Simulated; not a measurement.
**Energy ranking of MgH₂ structures**

Method: DFT PBE, scalar-relativistic, plane waves, PAW. Settings: cutoff 420 eV, Γ-centred meshes no coarser than 0.19 Å⁻¹ for metals and 0.3 Å⁻¹ for insulators (2π included), Gaussian smearing.

These are static lattice energies at zero pressure. Larger cells and other orderings weren't all tried, so the list isn't exhaustive. For metals, differences of a few meV/atom aren't resolved. Weakly bound directions are ill-defined at this level, which has no dispersion term (MgH2 P6_3mc). No run is spin-polarised.

```tsv
#	started from	space group	atoms	V (Å³/atom)	ΔE (meV/atom)	gap on mesh (eV)	rattle test
1	marcasite type, changed	P4_2/mnm (No. 136)	6	10.2	0	3.81	returns
2	database cell	Pbcn (No. 60)	12	10.1	0	3.64	-
3	a rattled cell	I4_1/amd (No. 141)	6	11.4	30	3.52	-
4	sites of a reported CdBr2 cell	P6_3mc (No. 186)	6	13.3	58	4.44	-
5	fluorite type	Fm-3m (No. 225)	3	9.0	110	0.00	returns
6	cubic Laves (C15) type	Fd-3m (No. 227)	6	8.7	899	0.00	falls lower
```

The first two are tied within the noise. The first: Space group P4_2/mnm (No. 136), tetragonal, a = 4.517 Å, c = 3.012 Å. Around Mg lie 6 H at 1.94–1.96 Å; H is coordinated by 3 Mg at 1.94–1.96 Å. Its energy against the elements is -0.182 eV/atom. Energies over the elements count from the lowest elemental structures computed at the same level (H₂ as a molecule), with no empirical corrections.

```
Mg H
1.0
     4.51731    0.00000    0.00000
     0.00000    4.51731    0.00000
     0.00000    0.00000    3.01247
Mg H
2 4
Cartesian
  0.0000 0.0000 0.0000
  2.2587 2.2587 1.5062
  1.3742 1.3742 0.0000
  3.1431 3.1431 0.0000
  3.6329 0.8844 1.5062
  0.8844 3.6329 1.5062
```

The second: Space group Pbcn (No. 60), orthorhombic, a = 4.506 Å, b = 5.441 Å, c = 4.927 Å. Around Mg lie 6 H at 1.92–2.01 Å; H is coordinated by 3 Mg at 1.92–2.01 Å.

Time and hardware: 11 of the runs behind this (inputs of 2 to 12 atoms) took 4.1 to 94 s of wall time each (median 7 s), on one thread of various Arm Neoverse and Intel Xeon processors (where recorded). Among them: PBE relaxation (2 atoms), 9.1 s; PBE cell relaxation (8 runs, 2 to 12 atoms), 4.8 to 94 s each. Launch command of the longest: `dft run input.yaml --threads 1 --pin off --max-ram 2560MiB --backend cpu --events-out ev --progress --plain --runs-dir out`. This isn't a like-for-like benchmark. Some hosts were shared, so the times are rough. The program was a development build.
